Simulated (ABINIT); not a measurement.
MgBr2:

```
CELL_PARAMETERS angstrom
3.81000 0.00000 0.00000
-1.90500 3.29956 0.00000
0.00000 0.00000 6.26000
ATOMIC_POSITIONS crystal
Br 0.66667 0.33333 0.75000
Br 0.33333 0.66667 0.25000
Mg 0.00000 0.00000 0.00000
```

| Property | Result |
| --- | --- |
| Program | ABINIT 10.8.3 (patched build) |
| Task | relaxation of cell and atoms |
| Functional | LDA |
| Potentials or basis | JTH PAW LDA v2.0 |
| Cutoff | 517 eV |
| k mesh | 8 × 8 × 5 |
| Occupations | fermi-dirac, width 0.05 eV |
| Spin | no spin polarisation |

At the start: pressure -2.6 GPa; volume 26.23 Å³/atom.

Task: Where does the relaxation end?

Result: Over 6 steps the energy falls by 16.9 meV/atom and the volume is 25.04 Å³/atom (-4.5 %); space group P-3m1 (No. 164, to 0.05 Å).

The path:
```tsv
step	energy change (eV)	largest force (eV/Å)	pressure (GPa)	volume (Å³)
1	0.0000	0.4866	-2.59	78.70
2	-0.0142	0.4195	-2.22	78.08
3	-0.0503	0.0266	0.28	74.59
4	-0.0507	0.0101	0.03	74.97
5	-0.0508	0.0070	0.01	75.05
6	-0.0508	0.0019	-0.01	75.13
```

Final structure:
```
Br Mg
1.0
     3.76335    0.00000    0.00000
    -1.88167    3.25915    0.00000
     0.00000    0.00000    6.12525
Br Mg
2 1
Direct
  0.66667 0.33333 0.75607
  0.33333 0.66667 0.24393
  0.00000 0.00000 0.00000
```

The LDA cell relaxation behind this (3 atoms in its input) took 42 s of wall time on 4 MPI ranks of Intel Xeon 6975P-C (Granite Rapids). Launch command: `mpirun --bind-to none -np 4 abinit run.abi > log 2>&1`. The host was shared with other jobs.
